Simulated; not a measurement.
**ZrO2: the effect of functional**

The system is ZrO2.

```xyz
9
Lattice="5.4206 0.0000 0.0000 -1.9381 5.0684 0.0000 -1.7099 -2.4858 4.8866" Properties=species:S:1:pos:R:3 pbc="T T T"
Zr    2.7103    0.0000    0.0000
Zr    1.2618    2.8994    2.4417
Zr    0.5109   -0.3168    2.4449
O    -0.2266    3.6168    1.1261
O     4.1879   -0.5494    1.3953
O     0.0888    1.3992    3.4798
O    -2.4152    3.1320    3.4912
O     1.6838    1.1833    1.4068
O     1.9992   -1.0342    3.7605
```

The cell comes from a database or a generator and needn't be the stable form of this composition.

Alike in all runs:

```yaml
Program: an electronic-structure code
Task: band structure
Potentials_or_basis: all-electron LAPW, scalar-relativistic
Cutoff: 335 eV (chosen from the basis error)
Basis_error_allowed: 0.002 eV/atom
k_mesh: 6 × 6 × 6
Occupations: fermi-dirac, width 0.05 eV
Spin: no spin polarisation
```

```tsv
functional	gap on the mesh (eV)	pressure (GPa)	largest force (eV/Å)
PBE	4.07	2.3	0.16
LDA	3.97	-6.1	0.41
PBEsol	?	?	?
r2SCAN	4.58	-0.3	0.03
```

Q: What does the run with functional PBEsol give?

A: gap on the mesh 4.01 eV; pressure -2.3 GPa; largest force 0.14 eV/Å.

A k mesh can miss the band edges.

Wall times with 9 atoms in the input: LDA band structure, 3 min; r2SCAN band structure, 3 min; PBEsol band structure, 3.2 min; PBE band structure, 3.3 min. They ran on 8 threads of Intel Xeon at 2.5 GHz (Skylake/Cascade Lake). The times give a sense of scale, and aren't a controlled comparison. The hosts were shared, so the times are rough. The program was a development build.
